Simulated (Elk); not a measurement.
**Deep levels in Sb**

```
CELL_PARAMETERS angstrom
4.52770 0.00000 0.00000
0.00000 4.42110 0.00000
-1.32052 0.00000 6.36435
ATOMIC_POSITIONS crystal
Sb 0.66007 0.75000 0.31633
Sb 0.06336 0.25000 0.23724
Sb 0.93664 0.75000 0.76276
Sb 0.33993 0.25000 0.68367
```

Atoms are numbered in the order listed.

The cell is the one relaxed in the Materials Project (mp-567409), not relaxed further here; entries there can be hypothetical.

Level of theory: DFT, PBE, all-electron APW+lo, Dirac cores, scalar-relativistic bands (Elk 11.2.3 with local patches).

Sampling and basis: a Γ-centred 7×7×5 k mesh, Fermi–Dirac smearing of 0.0544 eV, R·Kmax = 8 on the mean sphere radius, lmax = 10, no spin polarisation; no run of a second program bears this one out, and levels, gaps and moments can depend on Elk's basis and start.

Levels are Kohn–Sham eigenvalues in eV below the Fermi level. Cores are solved by the Dirac equation on point nuclei, without Breit or QED terms; the bands are scalar-relativistic. These are initial-state values: measured binding energies are usually larger (except deep s levels of the heaviest atoms), while splittings and shifts carry over better.

Sb2 (sphere radius 2.54 bohr, 48.76 e inside): 1s 30280.8, 2s 4602.7, 2p1/2 4305.6, 2p3/2 4053.7, 3s 898.83, 3p1/2 777.41, 3p3/2 730.94, 3d3/2 516.64, 3d5/2 506.99, 4s 144.24, 4p1/2 103.20, 4p3/2 94.61

Problem. List the core levels of Sb1.

Solution. 1s 30280.7, 2s 4602.6, 2p1/2 4305.5, 2p3/2 4053.7, 3s 898.74, 3p1/2 777.33, 3p3/2 730.86, 3d3/2 516.55, 3d5/2 506.90, 4s 144.16, 4p1/2 103.11, 4p3/2 94.52.

Problem. What are the spin–orbit splittings of the core shells of Sb2?

Solution. 2p 251.9 eV, 3p 46.5 eV, 3d 9.6 eV, 4p 8.6 eV.

Shifts from these values (positive: deeper below the Fermi level) under changes of the run:

| change | Sb1 1s (eV) | Sb1 4p3/2 (eV) | Sb2 1s (eV) | Sb2 4p3/2 (eV) |
| --- | --- | --- | --- | --- |
| volume scaled by 0.96 | +0.02 | +0.03 | +0.02 | +0.04 |
| volume scaled by 0.99 | 0.00 | +0.01 | 0.00 | +0.01 |
| volume scaled by 1.02 | -0.01 | -0.01 | -0.01 | -0.02 |
| volume scaled by 1.06 | -0.02 | -0.04 | -0.02 | -0.04 |
| volume scaled by 0.94 | +0.03 | +0.05 | +0.03 | +0.06 |
| volume scaled by 0.98 | +0.01 | +0.02 | +0.01 | +0.02 |
| volume scaled by 1.01 | 0.00 | -0.01 | 0.00 | -0.01 |
| volume scaled by 1.04 | -0.01 | -0.03 | -0.02 | -0.03 |

Timing: 9 timed runs behind this (inputs of 4 atoms) took 2.6 to 6.8 min of wall time each (median 2.9 min), on one thread of various Arm Neoverse and Intel Xeon processors. Launch command: `OMP_NUM_THREADS=1 elk`. The hosts were shared with other jobs, which can slow a run.
